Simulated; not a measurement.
## LiTaF₆: ab initio molecular dynamics

Theory: DFT PBE, scalar-relativistic, plane waves, PAW. Settings: plane waves to 420 eV, k-mesh 2×2×2 (shifted by 0.5, 0.5, 0.5 steps), Fermi–Dirac smearing 0.02 eV. The mesh is coarse. Spin–orbit coupling is left out, which matters for the heavy elements here. No spin polarisation.

16 atoms, starting at 1.00 times the perfect crystal's volume (space group R-3, the cell as given, not relaxed at this level); Nosé–Hoover thermostat at 200 K, fixed cell; 40 steps of 3 fs. The run is short and not equilibrated. The time step is on the long side.

First frame:

```yaml
crystal:
  lattice:
    - [5.16934, 0.00000, 0.00000]
    - [0.00000, 2.98452, -4.52600]
    - [0.00000, 5.96904, 4.52600]
  atoms:
    - { symbol: Li, position: [0.00000, 0.00000, 0.50000] }
    - { symbol: Li, position: [0.50000, 0.50000, 0.00000] }
    - { symbol: Ta, position: [0.00000, 0.00000, 0.00000] }
    - { symbol: Ta, position: [0.50000, 0.50000, 0.50000] }
    - { symbol: F, position: [0.20214, 0.69150, 0.44753] }
    - { symbol: F, position: [0.70214, 0.19150, 0.94753] }
    - { symbol: F, position: [0.69221, 0.79715, 0.55318] }
    - { symbol: F, position: [0.19221, 0.29715, 0.05318] }
    - { symbol: F, position: [0.10565, 0.99929, 0.75532] }
    - { symbol: F, position: [0.60565, 0.49929, 0.25532] }
    - { symbol: F, position: [0.79786, 0.30850, 0.55247] }
    - { symbol: F, position: [0.29786, 0.80850, 0.05247] }
    - { symbol: F, position: [0.30779, 0.20285, 0.44682] }
    - { symbol: F, position: [0.80779, 0.70285, 0.94682] }
    - { symbol: F, position: [0.89435, 0.00071, 0.24468] }
    - { symbol: F, position: [0.39435, 0.50071, 0.74468] }
```

| Quantity | Value |
| --- | --- |
| Mean temperature over the second half | 133 K |
| Mean pressure over the second half (kinetic part included) | 2.9 GPa |
| Mean potential energy above the perfect crystal (as given, at volume ratio 1; besides heat the difference comes from the crystal's own forces of up to 0.11 eV/Å and pressure of 3.6 GPa; its own run had another smearing, without effect beside its gap) | 13 meV/atom |
| Drift of the conserved energy over the run | 0.14 meV/atom |
| Mean-square drift of F from first to last step (mean shift of all atoms removed) | 0.02 Å² |
| Mean-square drift of Li from first to last step (mean shift of all atoms removed) | 0.02 Å² |
| Mean-square drift of Ta from first to last step (mean shift of all atoms removed) | 0.00 Å² |

Pair distribution functions g(r), second half of the run, up to half the cell's height:

```csv
r (Å),F-Li,F-Ta
1.75,0.0,0.0
1.85,1.0,5.5
1.95,10.2,17.0
2.05,6.6,0.0
2.15,2.7,0.0
2.25,0.2,0.0
2.35,0.0,0.0
2.45,0.0,0.0
```

Along the run (potential energy from its first value; pressure with the kinetic part):

```tsv
t (fs)	T (K)	ΔE_pot (meV/atom)	P (GPa)
0.0	200	0.0	3.8
3.0	186	1.8	4.8
6.0	158	5.3	5.6
9.0	128	9.0	6.1
12.0	107	11.6	6.1
15.0	100	12.4	5.7
18.0	103	12.0	4.9
21.0	106	11.7	3.9
24.0	102	12.2	3.0
27.0	90	13.7	2.2
30.0	76	15.5	1.6
33.0	65	17.0	1.4
36.0	62	17.4	1.5
39.0	67	16.9	2.0
42.0	78	15.6	2.6
45.0	91	14.1	3.4
48.0	102	13.0	4.2
51.0	108	12.5	4.9
54.0	109	12.5	5.4
57.0	108	12.9	5.6
60.0	106	13.4	5.4
63.0	104	13.8	4.9
66.0	102	14.3	4.2
69.0	100	14.8	3.3
72.0	98	15.3	2.4
75.0	97	15.7	1.6
78.0	101	15.5	0.9
81.0	111	14.5	0.6
84.0	127	12.9	0.6
87.0	145	11.0	0.9
90.0	160	9.6	1.5
93.0	166	9.3	2.3
96.0	161	10.3	3.2
99.0	149	12.2	4.0
102.0	138	13.9	4.5
105.0	135	14.6	4.7
108.0	143	13.9	4.5
111.0	157	12.4	3.9
114.0	169	11.2	3.1
117.0	169	11.4	2.2
120.0	156	13.3	1.3
```

Wall times with 16 atoms in the input: PBE single point, 2.4 s; PBE dynamics run, 48 s. They ran on 4 threads (processor not recorded). Launch command: `dft run input.yaml --threads 4 --pin off --max-ram 5120MiB --backend cpu --events-out ev --progress --plain --runs-dir out`. This isn't a like-for-like benchmark. The program was a development build.
